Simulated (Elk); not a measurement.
**Re: levels along high-symmetry lines**

```
Re
1.0
     2.76534    0.00000    0.00000
    -1.38267    2.39485    0.00000
     0.00000    0.00000    4.47358
Re
2
Direct
  0.33333 0.66667 0.25000
  0.66667 0.33333 0.75000
```

Atom numbers follow the list: Re1, Re2.

Structure from Materials Project entry mp-8 (possibly hypothetical), not relaxed further.

No spin–orbit coupling, which matters for the heavy atoms here.

All numbers below come from Elk 11.2.3 with local patches, DFT, PBE, all-electron APW+lo, Dirac cores, scalar-relativistic bands.

The runs use a Γ-centred 14×14×8 k mesh, Fermi–Dirac smearing of 0.0272 eV, R·Kmax = 8 on the mean sphere radius, lmax = 10, no spin polarisation; no run of a second program bears this one out, and levels, gaps and moments can depend on Elk's basis and start.

Points in fractions of the reciprocal vectors of this cell: Γ (0, 0, 0), M (0.5, 0, 0), K (0.333, 0.333, 0), A (0, 0, 0.5), L (0.5, 0, 0.5), H (0.333, 0.333, 0.5). The path joins them by straight lines in the order Γ–M–K–Γ–A–L–H–A–L; legs that retrace an earlier one aren't tabulated. Energies are in eV from the Fermi level.

(1) List the levels at Γ between -8 and 6 eV.

(2) List the levels at M between -8 and 6 eV.

(3) List the levels at A between -8 and 6 eV.

(4) What is the band gap?

## Answers

(1) -6.56, -1.55, -1.52 (×2), -0.69 (×2), 0.24 (×2), 0.60, 3.38 (×2).

(2) -5.89, -5.77, -5.17, -1.86, -1.69, -1.34, -0.56, 4.02, 4.40, 4.54.

(3) -7.45 (×2), -2.35 (×2), -1.64 (×4), 2.58 (×4).

(4) none: bands cross the Fermi level, a metal.

Run time: the Elk run behind this (2 atoms in its input) took 3.4 min on one thread (processor not recorded). Launch command: `OMP_NUM_THREADS=1 elk`.
